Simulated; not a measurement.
## YbCu₄Au

Method: PBE, scalar-relativistic; no spin polarisation; PAW, 420 eV, 8×8×8 k-mesh, Gaussian smearing of 0.05 eV. The datasets are the program's generated set soft_2.

```yaml
crystal:
  lattice:
    - [0.00000, 3.57036, 3.57036]
    - [3.57036, 0.00000, 3.57036]
    - [3.57036, 3.57036, 0.00000]
  atoms:
    - { symbol: Au, position: [0.25000, 0.25000, 0.25000] }
    - { symbol: Cu, position: [0.62440, 0.12681, 0.62440] }
    - { symbol: Cu, position: [0.62440, 0.62440, 0.12681] }
    - { symbol: Cu, position: [0.62440, 0.62440, 0.62440] }
    - { symbol: Cu, position: [0.12681, 0.62440, 0.62440] }
    - { symbol: Yb, position: [0.00000, 0.00000, 0.00000] }
```

The chain of runs began from a structure of the Materials Project database, expanded in volume; all values here are this work's own. Such entries can be computed or ordered models and not known phases.

The geometry was relaxed with PBE and stays fixed; the gap of the first row includes a band path, the others are on their meshes. A negative pressure means that the level wants a smaller cell.

```csv
level,k-mesh,gap (eV),P (GPa),f electrons (Löwdin),rough cost (core-min)
PBE,8×8×8,metal,0.0,13.69,–
PBEsol,8×8×8,metal,-6.7,13.68,0.5
r²SCAN,"8×8×8, 500 eV",metal,-4.4,13.70,1.5
LDA,8×8×8,metal,-11.2,13.70,0.5
```

Problem. And under PBE with spin–orbit coupling (8×8×8): gap, pressure?

Solution. Gap zero (metallic), pressure -0.7 GPa; cost of the order of 6 core-minutes.

**Why the levels differ.**

To first order a pressure P at this geometry moves the equilibrium volume by ΔV/V ≈ P/B0, with B0 = 103 GPa from PBE's equation of state: PBE with spin–orbit coupling −0.72/103.3 = −0.7 %, about 15.1 Å³/atom; r²SCAN −4.36/103.3 = −4.2 %, about 14.5 Å³/atom; PBEsol −6.66/103.3 = −6.4 %, about 14.2 Å³/atom; LDA −11.24/103.3 = −10.9 %, about 13.5 Å³/atom (from 15.17). These are estimates, not relaxations, and those over 6 % overshoot where the cell shrinks, since it stiffens.

The pressures rise from LDA over PBEsol to PBE. The gradient terms favour an uneven density and so weaken the binding; PBEsol's are smaller than PBE's, and LDA has none.

Without a U the 4f levels of Yb lie too near the Fermi level, so their share of the states there, and what hangs on it, is overstated. Spin polarisation wasn't allowed in this run, so with an open shell this may not be the ground state.

Pressures are a third of the stress tensor's trace; costs are rough, on shared cores (Arm Neoverse V2).
